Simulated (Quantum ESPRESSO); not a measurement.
# CrSBr (Pmmn) in Quantum ESPRESSO: notebook

Aim: see how the results for CrSBr move with the level of theory and the settings. Levels: PBEsol, LDA. Tasks: band structure.

All numbers are computed with Quantum ESPRESSO 7.5; they aren't measurements. Logs are shortened: lines on timing, memory, paths and dates and some standing lists are left out, and cuts for length are marked.

**Experimental background.**

“Large Exciton Binding Energy in the Bulk van der Waals Magnet CrSBr”, 2024, arxiv:2403.13897 quotes, for a bulk crystal of CrSBr: band gap 1.5 ± 0.2 eV.

How close the calculation comes is told below.

## (1) The crystal as given

The structure is orthorhombic, space group Pmmn (No. 59). Conventional cell: a = 3.540 Å, b = 4.755 Å, c = 8.394 Å, α = 90.00°, β = 90.00°, γ = 90.00°. Br (site symmetry mm2) has 2 Cr at 2.51 Å as nearest neighbours. Cr (site symmetry mm2) is surrounded by 4 S at 2.39 to 2.42 Å and 2 Br at 2.51 Å. S (site symmetry mm2) is surrounded by 4 Cr at 2.39 to 2.42 Å.

The cell is a database's computed one.

## (2) Band structure, PBEsol, collinear spin, ferromagnetic start

pw.in reads:

```
&CONTROL
  calculation = 'scf'
  prefix = 'pwscf'
  outdir = './tmp'
  pseudo_dir = './pseudo'
  tprnfor = .true.
  tstress = .true.
  disk_io = 'low'
/
&SYSTEM
  ibrav = 0
  celldm(1) = 8
  nat = 6
  ntyp = 3
  ecutwfc = 45
  ecutrho = 360
  nbnd = 40
  occupations = 'smearing'
  smearing = 'fd'
  degauss = 0.00367493
  nspin = 2
  starting_magnetization(1) = 0
  starting_magnetization(2) = 0.2143
  starting_magnetization(3) = 0
/
&ELECTRONS
  conv_thr = 1.2d-09
  electron_maxstep = 120
  mixing_beta = 0.3
/
ATOMIC_SPECIES
Br    79.9040 br_pbesol_v1.4.uspp.F.UPF
Cr    51.9961 cr_pbesol_v1.5.uspp.F.UPF
S     32.0600 s_pbesol_v1.4.uspp.F.UPF
CELL_PARAMETERS alat
  0.8363115576062   0.0000000000000   0.0000000000000
  0.0000000000000   1.1233174237334   0.0000000000000
  0.0000000000000   0.0000000000000   1.9828051400013
ATOMIC_POSITIONS crystal
Br     0.5000000000    0.5000000000    0.3340421400
Br     0.0000000000    0.0000000000    0.6659578600
Cr     0.0000000000    0.5000000000    0.1212566000
Cr     0.5000000000    0.0000000000    0.8787434000
S      0.0000000000    0.0000000000    0.0704985700
S      0.5000000000    0.5000000000    0.9295014300
K_POINTS automatic
8 6 3 0 0 0
```

bands.in reads:

```
&CONTROL
  calculation = 'bands'
  prefix = 'pwscf'
  outdir = './tmp'
  pseudo_dir = './pseudo'
  disk_io = 'low'
  verbosity = 'high'
/
&SYSTEM
  ibrav = 0
  celldm(1) = 8
  nat = 6
  ntyp = 3
  ecutwfc = 45
  ecutrho = 360
  nbnd = 40
  occupations = 'smearing'
  smearing = 'fd'
  degauss = 0.00367493
  nspin = 2
  starting_magnetization(1) = 0
  starting_magnetization(2) = 0.2143
  starting_magnetization(3) = 0
/
&ELECTRONS
  conv_thr = 1d-08
  electron_maxstep = 120
  mixing_beta = 0.3
  diago_full_acc = .true.
  startingwfc = 'random'
/
ATOMIC_SPECIES
Br    79.9040 br_pbesol_v1.4.uspp.F.UPF
Cr    51.9961 cr_pbesol_v1.5.uspp.F.UPF
S     32.0600 s_pbesol_v1.4.uspp.F.UPF
CELL_PARAMETERS alat
  0.8363115576062   0.0000000000000   0.0000000000000
  0.0000000000000   1.1233174237334   0.0000000000000
  0.0000000000000   0.0000000000000   1.9828051400013
ATOMIC_POSITIONS crystal
Br     0.5000000000    0.5000000000    0.3340421400
Br     0.0000000000    0.0000000000    0.6659578600
Cr     0.0000000000    0.5000000000    0.1212566000
Cr     0.5000000000    0.0000000000    0.8787434000
S      0.0000000000    0.0000000000    0.0704985700
S      0.5000000000    0.5000000000    0.9295014300
K_POINTS crystal
60
 0.0000000000  0.0000000000  0.0000000000 1
 0.0833333333  0.0000000000  0.0000000000 1
 0.1666666667  0.0000000000  0.0000000000 1
 0.2500000000  0.0000000000  0.0000000000 1
 0.3333333333  0.0000000000  0.0000000000 1
 0.4166666667  0.0000000000  0.0000000000 1
 0.5000000000  0.0000000000  0.0000000000 1
 0.5000000000  0.1250000000  0.0000000000 1
 0.5000000000  0.2500000000  0.0000000000 1
 0.5000000000  0.3750000000  0.0000000000 1
 0.5000000000  0.5000000000  0.0000000000 1
 0.4166666667  0.5000000000  0.0000000000 1
 0.3333333333  0.5000000000  0.0000000000 1
 0.2500000000  0.5000000000  0.0000000000 1
 0.1666666667  0.5000000000  0.0000000000 1
 0.0833333333  0.5000000000  0.0000000000 1
 0.0000000000  0.5000000000  0.0000000000 1
 0.0000000000  0.4000000000  0.0000000000 1
 0.0000000000  0.3000000000  0.0000000000 1
 0.0000000000  0.2000000000  0.0000000000 1
 0.0000000000  0.1000000000  0.0000000000 1
 0.0000000000  0.0000000000  0.0000000000 1
 0.0000000000  0.0000000000  0.2500000000 1
 0.0000000000  0.0000000000  0.5000000000 1
 0.0714285714  0.0000000000  0.5000000000 1
 0.1428571429  0.0000000000  0.5000000000 1
 0.2142857143  0.0000000000  0.5000000000 1
 0.2857142857  0.0000000000  0.5000000000 1
 0.3571428571  0.0000000000  0.5000000000 1
 0.4285714286  0.0000000000  0.5000000000 1
 0.5000000000  0.0000000000  0.5000000000 1
 0.5000000000  0.1000000000  0.5000000000 1
 0.5000000000  0.2000000000  0.5000000000 1
 0.5000000000  0.3000000000  0.5000000000 1
 0.5000000000  0.4000000000  0.5000000000 1
 0.5000000000  0.5000000000  0.5000000000 1
 0.4285714286  0.5000000000  0.5000000000 1
 0.3571428571  0.5000000000  0.5000000000 1
 0.2857142857  0.5000000000  0.5000000000 1
 0.2142857143  0.5000000000  0.5000000000 1
 0.1428571429  0.5000000000  0.5000000000 1
 0.0714285714  0.5000000000  0.5000000000 1
 0.0000000000  0.5000000000  0.5000000000 1
 0.0000000000  0.4166666667  0.5000000000 1
 0.0000000000  0.3333333333  0.5000000000 1
 0.0000000000  0.2500000000  0.5000000000 1
 0.0000000000  0.1666666667  0.5000000000 1
 0.0000000000  0.0833333333  0.5000000000 1
 0.0000000000  0.0000000000  0.5000000000 1
 0.0000000000  0.5000000000  0.0000000000 1
 0.0000000000  0.5000000000  0.1666666667 1
 0.0000000000  0.5000000000  0.3333333333 1
 0.0000000000  0.5000000000  0.5000000000 1
 0.5000000000  0.0000000000  0.5000000000 1
 0.5000000000  0.0000000000  0.2500000000 1
 0.5000000000  0.0000000000  0.0000000000 1
 0.5000000000  0.5000000000  0.0000000000 1
 0.5000000000  0.5000000000  0.1666666667 1
 0.5000000000  0.5000000000  0.3333333333 1
 0.5000000000  0.5000000000  0.5000000000 1
```

Potentials or basis: GBRV 1.5 PBEsol.

Started as:

```
$ OMP_NUM_THREADS=1 mpirun -n 2 pw.x -nk 2 -in pw.in > pw.out
$ OMP_NUM_THREADS=1 mpirun -n 2 pw.x -nk 2 -in bands.in > bands.out
```

pw.out:

```text
This program is part of the open-source Quantum ESPRESSO suite
     for quantum simulation of materials; please cite
         "P. Giannozzi et al., J. Phys.:Condens. Matter 21 395502 (2009);
         "P. Giannozzi et al., J. Phys.:Condens. Matter 29 465901 (2017);
         "P. Giannozzi et al., J. Chem. Phys. 152 154105 (2020);
     in publications or presentations arising from this work. More details at

     Message from routine setup:
     using ibrav=0 with symmetry is DISCOURAGED, use correct ibrav instead

     K-points division:     npool     =       2
     Subspace diagonalization in iterative solution of the eigenvalue problem:
     a serial algorithm will be used

     G-vector sticks info
     --------------------
     sticks:   dense  smooth     PW     G-vecs:    dense   smooth      PW
     Sum        1723     855    255               109957    38893    6295

     Using Slab Decomposition

     bravais-lattice index     =            0
     lattice parameter (alat)  =       8.0000  a.u.
     unit-cell volume          =     953.7193 (a.u.)^3
     number of atoms/cell      =            6
     number of atomic types    =            3
     number of electrons       =        54.00
     number of Kohn-Sham states=           40
     kinetic-energy cutoff     =      45.0000  Ry
     charge density cutoff     =     360.0000  Ry
     scf convergence threshold =      1.2E-09
     mixing beta               =       0.3000
     number of iterations used =            8  plain     mixing
     Exchange-correlation= SLA  PW   PSX  PSC
                           (   1   4  10   8   0   0   0)

     celldm(1)=   8.000000  celldm(2)=   0.000000  celldm(3)=   0.000000
     celldm(4)=   0.000000  celldm(5)=   0.000000  celldm(6)=   0.000000

     crystal axes: (cart. coord. in units of alat)
               a(1) = (   0.836312   0.000000   0.000000 )
               a(2) = (   0.000000   1.123317   0.000000 )
               a(3) = (   0.000000   0.000000   1.982805 )

     reciprocal axes: (cart. coord. in units 2 pi/alat)
               b(1) = (  1.195727  0.000000  0.000000 )
               b(2) = (  0.000000  0.890220  0.000000 )
               b(3) = (  0.000000  0.000000  0.504336 )

     PseudoPot. # 1 for Br read from file:
     br_pbesol_v1.4.uspp.F.UPF
     Pseudo is Ultrasoft + core correction, Zval =  7.0
     Generated by new atomic code, or converted to UPF format
     Using radial grid of  879 points,  6 beta functions with:
                l(1) =   0
                l(2) =   0
                l(3) =   1
                l(4) =   1
                l(5) =   2
                l(6) =   2
     Q(r) pseudized with  8 coefficients,  rinner =    1.200   1.200   1.200
                                                       1.200   1.200

     PseudoPot. # 2 for Cr read from file:
     cr_pbesol_v1.5.uspp.F.UPF
     Pseudo is Ultrasoft + core correction, Zval = 14.0
     Generated by new atomic code, or converted to UPF format
     Using radial grid of  857 points,  6 beta functions with:
                l(1) =   0
                l(2) =   0
                l(3) =   1
                l(4) =   1
                l(5) =   2
                l(6) =   2
     Q(r) pseudized with  8 coefficients,  rinner =    0.950   0.950   0.950
                                                       0.950   0.950

     PseudoPot. # 3 for S  read from file:
     s_pbesol_v1.4.uspp.F.UPF
     Pseudo is Ultrasoft + core correction, Zval =  6.0
     Generated by new atomic code, or converted to UPF format
     Using radial grid of  907 points,  6 beta functions with:
                l(1) =   0
                l(2) =   0
                l(3) =   1
                l(4) =   1
                l(5) =   2
                l(6) =   2
     Q(r) pseudized with  8 coefficients,  rinner =    1.300   1.300   1.300
                                                       1.300   1.300

     atomic species   valence    mass     pseudopotential
     Br                7.00    79.90400     Br( 1.00)
[... 49 lines left out ...]

     negative rho (up, down):  4.916E-04 1.626E-03
[... 40 lines left out ...]
     total magnetization       =     6.00 Bohr mag/cell
     absolute magnetization    =     6.62 Bohr mag/cell

     iteration #  5     ecut=    45.00 Ry     beta= 0.30
     Davidson diagonalization with overlap
     c_bands:  2 eigenvalues not converged
     ethr =  2.73E-05,  avg # of iterations =  6.8

     negative rho (up, down):  0.000E+00 7.004E-03

     total energy              =    -480.14844014 Ry
     estimated scf accuracy    <       0.00262242 Ry
[... 112 lines left out ...]
     iteration # 15     ecut=    45.00 Ry     beta= 0.30
     Davidson diagonalization with overlap
     ethr =  6.77E-12,  avg # of iterations =  2.3

     negative rho (up, down):  0.000E+00 7.355E-03

     Magnetic moment per site  (integrated on atomic sphere of radius R)
     atom   1 (R=0.245)  charge=  4.7467  magn=  0.0033
     atom   2 (R=0.245)  charge=  4.7467  magn=  0.0033
     atom   3 (R=0.233)  charge= 11.8492  magn=  2.7285
     atom   4 (R=0.233)  charge= 11.8492  magn=  2.7285
     atom   5 (R=0.233)  charge=  4.0824  magn= -0.1129
     atom   6 (R=0.233)  charge=  4.0824  magn= -0.1129

     End of self-consistent calculation

 ------ SPIN UP ------------

          k = 0.0000 0.0000 0.0000 (  4853 PWs)   bands (ev):

   -67.0927 -67.0914 -38.5783 -38.5677 -38.5520 -38.5442 -38.5114 -38.5064
    -9.5061  -9.2095  -8.0894  -6.4394   0.0517   0.5112   1.1332   1.7768
     2.3881   2.6144   2.7311   2.7329   3.3240   3.9138   3.9546   4.1993
     4.4029   4.4933   4.5689   4.7944   5.3029   5.4062   5.9125   5.9797
     7.2756   7.4145  10.1508  10.2670  12.1398  12.7530  12.8821  13.3839
[... 307 lines left out ...]
   -67.0913 -67.0913 -38.5732 -38.5732 -38.5457 -38.5457 -38.5250 -38.5250
    -8.8963  -8.8963  -6.8050  -6.8050  -0.5631  -0.5631   1.1866   1.1866
     1.9689   1.9689   1.9869   1.9869   2.3389   2.3389   3.4703   3.4703
     4.4873   4.4873   4.7230   4.7230   5.0037   5.0037   7.3246   7.3246
     7.8115   7.8115  11.6591  11.6591  12.1903  12.1903  13.4395  13.4395

 ------ SPIN DOWN ----------

          k = 0.0000 0.0000 0.0000 (  4853 PWs)   bands (ev):

   -63.9813 -63.9798 -35.5234 -35.5168 -35.5104 -35.5071 -35.4328 -35.4267
    -9.4638  -9.1757  -8.0950  -6.5132   0.3652   0.9303   1.5632   2.3803
     2.8770   3.0310   3.0565   3.0697   3.4558   4.2892   4.7953   4.8698
     6.6541   6.7548   6.8611   7.6205   7.6449   7.7659   7.8046   7.8147
     8.5973   8.6523  10.4672  10.7538  12.8899  13.1502  13.1551  13.7530
[... 307 lines left out ...]
   -63.9796 -63.9796 -35.5173 -35.5173 -35.5086 -35.5086 -35.4499 -35.4499
    -8.8742  -8.8742  -6.8715  -6.8715  -0.1812  -0.1812   1.4195   1.4195
     2.1607   2.1607   2.6284   2.6284   2.8774   2.8774   3.7077   3.7077
     7.2006   7.2006   7.6853   7.6853   7.8162   7.8162   8.9755   8.9755
     9.1421   9.1421  11.9326  11.9326  12.8260  12.8260  13.7285  13.7285

     the Fermi energy is     5.6567 ev

!    total energy              =    -480.14928060 Ry
     estimated scf accuracy    <          1.4E-10 Ry
     smearing contrib. (-TS)   =      -0.00011038 Ry
     internal energy E=F+TS    =    -480.14917022 Ry

     The total energy is F=E-TS. E is the sum of the following terms:
     one-electron contribution =    -396.53906004 Ry
     hartree contribution      =     213.38570862 Ry
     xc contribution           =    -100.66252455 Ry
     ewald contribution        =    -196.33329426 Ry

     total magnetization       =     6.00 Bohr mag/cell
     absolute magnetization    =     6.72 Bohr mag/cell

     convergence has been achieved in  15 iterations

     negative rho (up, down):  0.000E+00 7.355E-03

     Forces acting on atoms (cartesian axes, Ry/au):

     atom    1 type  1   force =     0.00000000    0.00000000   -0.00961138
     atom    2 type  1   force =     0.00000000    0.00000000    0.00961138
     atom    3 type  2   force =     0.00000000    0.00000000   -0.00498956
     atom    4 type  2   force =     0.00000000    0.00000000    0.00498956
     atom    5 type  3   force =     0.00000000    0.00000000   -0.01328219
     atom    6 type  3   force =     0.00000000    0.00000000    0.01328219

     Total force =     0.024236     Total SCF correction =     0.000006

     Computing stress (Cartesian axis) and pressure

     negative rho (up, down):  0.000E+00 7.355E-03
          total   stress  (Ry/bohr**3)                   (kbar)     P=      -28.36
  -0.00020844   0.00000000   0.00000000          -30.66        0.00        0.00
   0.00000000  -0.00020614   0.00000000            0.00      -30.32        0.00
   0.00000000   0.00000000  -0.00016380            0.00        0.00      -24.10

=------------------------------------------------------------------------------=
   JOB DONE.
=------------------------------------------------------------------------------=
```

Wall time 14 min (2 MPI ranks of Arm Neoverse V1, shared host); peak memory 0.82 GiB.

What came out:

```yaml
Free_energy: -6532.7638 eV
Pressure: -2.8 GPa
Largest_force: 0.341 eV/Å
Band_gap_on_the_k_mesh: 0.24 eV, direct
Band_gap_along_the_path: 0.19 eV, direct
Net_moment: 6.00 μB per cell
Absolute_moment: 6.72 μB per cell
Site_moments: Br +0.00; Cr +2.73; S -0.11 μB
Valence_electrons_inside_the_program's_atomic_spheres: Br 4.75; Cr 11.85; S 4.08
```

Forces on the atoms (eV/Å):
```
Br   0.000  0.000 -0.247
Br   0.000  0.000  0.247
Cr   0.000  0.000 -0.128
Cr   0.000  0.000  0.128
S    0.000  0.000 -0.341
S    0.000  0.000  0.341
```

Levels at the corners of the path, in eV from the valence-band top:
Spin up:
```
point  band 27  band 28  band 29  band 30  band 31  band 32  band 33  band 34
    Γ    -1.04    -0.81    -0.30    -0.20     0.31     0.38     1.67     1.81
    X    -0.89    -0.89    -0.57    -0.57     0.25     0.25     1.64     1.64
    S    -0.87    -0.87    -0.56    -0.56     1.80     1.80     2.27     2.27
    Y    -0.62    -0.62    -0.49    -0.49     1.97     1.97     2.23     2.23
    Γ    -1.04    -0.81    -0.30    -0.20     0.31     0.38     1.67     1.81
    Z    -1.11    -0.91    -0.51     0.00     0.19     0.48     1.76     1.77
    U    -0.90    -0.90    -0.54    -0.54     0.25     0.25     1.64     1.64
    R    -0.89    -0.89    -0.61    -0.61     1.70     1.70     2.19     2.19
    T    -0.62    -0.62    -0.59    -0.59     1.96     1.96     2.14     2.14
    Z    -1.11    -0.91    -0.51     0.00     0.19     0.48     1.76     1.77
    Y    -0.62    -0.62    -0.49    -0.49     1.97     1.97     2.23     2.23
    T    -0.62    -0.62    -0.59    -0.59     1.96     1.96     2.14     2.14
    U    -0.90    -0.90    -0.54    -0.54     0.25     0.25     1.64     1.64
    X    -0.89    -0.89    -0.57    -0.57     0.25     0.25     1.64     1.64
    S    -0.87    -0.87    -0.56    -0.56     1.80     1.80     2.27     2.27
    R    -0.89    -0.89    -0.61    -0.61     1.70     1.70     2.19     2.19
```
Spin down:
```
point  band 20  band 21  band 22  band 23  band 24  band 25  band 26  band 27  band 28  band 29
    Γ    -2.53    -2.15    -1.31    -0.81    -0.73     1.05     1.15     1.26     2.02     2.04
    X    -2.83    -2.17    -2.17    -1.90    -1.90     1.32     1.32     1.83     1.83     1.99
    S    -2.99    -2.64    -2.64    -1.96    -1.96     1.62     1.62     2.13     2.13     2.21
    Y    -2.61    -1.81    -1.81    -1.73    -1.73     1.14     1.14     1.95     1.95     2.21
    Γ    -2.53    -2.15    -1.31    -0.81    -0.73     1.05     1.15     1.26     2.02     2.04
    Z    -2.17    -2.03    -1.97    -0.90    -0.80     1.10     1.15     1.24     2.02     2.07
    U    -2.92    -2.18    -2.18    -1.91    -1.91     1.37     1.37     1.85     1.85     1.96
    R    -2.97    -2.76    -2.76    -1.87    -1.87     1.59     1.59     2.06     2.06     2.21
    T    -2.87    -1.80    -1.80    -1.22    -1.22     1.13     1.13     1.94     1.94     2.15
    Z    -2.17    -2.03    -1.97    -0.90    -0.80     1.10     1.15     1.24     2.02     2.07
    Y    -2.61    -1.81    -1.81    -1.73    -1.73     1.14     1.14     1.95     1.95     2.21
    T    -2.87    -1.80    -1.80    -1.22    -1.22     1.13     1.13     1.94     1.94     2.15
    U    -2.92    -2.18    -2.18    -1.91    -1.91     1.37     1.37     1.85     1.85     1.96
    X    -2.83    -2.17    -2.17    -1.90    -1.90     1.32     1.32     1.83     1.83     1.99
    S    -2.99    -2.64    -2.64    -1.96    -1.96     1.62     1.62     2.13     2.13     2.21
    R    -2.97    -2.76    -2.76    -1.87    -1.87     1.59     1.59     2.06     2.06     2.21
```

Caveat: some levels on the path didn't converge; only a ferromagnetic start was run, and an antiferromagnetic order may lie lower in energy.

[end of part 1 of 2]
